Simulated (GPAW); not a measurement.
Nb: relaxation of cell and atoms with BLYP+D4

Crystal: Nb.

```xyz
1
Lattice="-1.6640 1.6640 1.6640 1.6640 -1.6640 1.6640 1.6640 1.6640 -1.6640" Properties=species:S:1:pos:R:3 pbc="T T T"
Nb    0.0000    0.0000    0.0000
```

```json
{"Program": "GPAW 26.7.0", "Task": "relaxation of cell and atoms", "Functional": "BLYP", "Dispersion": "D4", "Potentials or basis": "PAW data sets generated in the run's folder for this functional", "Cutoff": "600 eV", "Basis": "pw", "k mesh": "11 × 11 × 11", "Occupations": "fermi-dirac, width 0.05 eV", "Spin": "no spin polarisation", "Eigensolver": "davidson", "Maxiter": "150", "Optimizer": "FIRE", "Fmax": "0.02 eV/Å", "Max steps": "60", "Convergence": "density=1e-05 forces=0.0001"}
```

| Item | Value |
| --- | --- |
| Relaxed volume | 18.18 Å³/atom |
| Relaxed cell | a = 2.869 Å, b = 2.869 Å, c = 2.869 Å, α = 109.47°, β = 109.47°, γ = 109.47° |
| Space group after relaxing (to 0.05 Å) | Im-3m (No. 229) |
| Energy gained by relaxing | 1.7 meV/atom |
| Ionic steps | 7 |
| Pressure after relaxing | -0.1 GPa |
| Band gap on the k mesh | none (metal or under the smearing width) |
| Dispersion energy per atom | -0.617 eV |

Step by step:
```tsv
step	energy change (eV)	largest force (eV/Å)	pressure (GPa)	volume (Å³)
1	0.0000	0.0000	-2.25	18.43
2	-0.0014	0.0000	-1.02	18.29
3	-0.0014	0.0000	0.82	18.08
4	-0.0015	0.0000	0.71	18.09
5	-0.0016	0.0000	0.49	18.12
6	-0.0017	0.0000	0.21	18.15
7	-0.0017	0.0000	-0.10	18.18
```

Final structure:
```
Nb
1.0
    -1.65652    1.65652    1.65652
     1.65652   -1.65652    1.65652
     1.65652    1.65652   -1.65652
Nb
1
Direct
  0.00000 0.00000 0.00000
```

Levels at points of the mesh, in eV from the Fermi level:
```
           k point  band 3  band 4  band 5  band 6  band 7  band 8  band 9  band 10
(0.00, 0.00, 0.00)  -29.78  -29.78   -5.71    0.32    0.32    0.32    3.21     3.21
```

It took 68 s on 1 thread of Intel(R) Xeon(R) Platinum 8488C (Sapphire Rapids), with other jobs on the host, peak memory 0.2 GiB.

Caveat: the real-space grid changes only in steps as the cell moves; pairwise dispersion overbinds metals, which lowers pressure and volume.
